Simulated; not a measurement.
# InAs (F-43m), clamped-ion strain scan

Computed with DFT PBE, scalar-relativistic, plane waves, PAW. Cutoff 420 eV, Γ-centred 14×14×14 k-points, Gaussian smearing of 0.15 eV. No spin polarisation. Energies are free energies at this smearing, counted from the undisturbed cell; pressure is positive in compression.

Zero of the scan (as given, not relaxed at this level; it stands at 3.9 GPa):

```yaml
crystal:
  lattice:
    - [0.00000, 3.02400, 3.02400]
    - [3.02400, 0.00000, 3.02400]
    - [3.02400, 3.02400, 0.00000]
  atoms:
    - { symbol: In, position: [0.00000, 0.00000, 0.00000] }
    - { symbol: As, position: [0.75000, 0.75000, 0.75000] }
```

The cell is strained by ε times the Voigt pattern (0, 0, 0, 0, 1, 0) (xx, yy, zz, yz, xz, xy; engineering shear) with fractional coordinates fixed. The cell is metallic on the mesh throughout.

| ε | ΔE (meV/atom) | stress summed along the pattern (GPa, tension positive) | pressure (GPa) |
| --- | --- | --- | --- |
| -0.1000 | 57.3 | -6.46 | 4.8 |
| -0.0500 | 14.2 | -3.20 | 4.1 |
| 0.0000 | 0.0 | 0.00 | 3.9 |
| 0.0125 | 0.9 | 0.80 | 3.9 |
| 0.0250 | 3.5 | 1.60 | 3.9 |
| 0.0375 | 8.0 | 2.40 | 4.0 |
| 0.0625 | 22.2 | 4.01 | 4.2 |
| 0.0750 | 32.1 | 4.82 | 4.4 |
| 0.0875 | 43.7 | 5.64 | 4.6 |

By symmetry 0.1000 repeats -0.1000, -0.0750 repeats 0.0750, 0.0500 repeats -0.0500, -0.0250 repeats 0.0250 in energy, with the opposite slope along the path.

Run times: 9 of the runs behind this (PBE single point; inputs of 2 atoms) took 12 to 41 s of wall time each (median 37 s), on one thread of Intel Xeon at 2.5 GHz (Skylake/Cascade Lake) or Intel Xeon at 2.7 GHz. Launch command: `dft run input.yaml --threads 1 --pin off --max-ram 2560MiB --backend cpu --events-out ev --progress --plain --runs-dir out`. The hosts were shared, so the times are rough. The program was a development build.
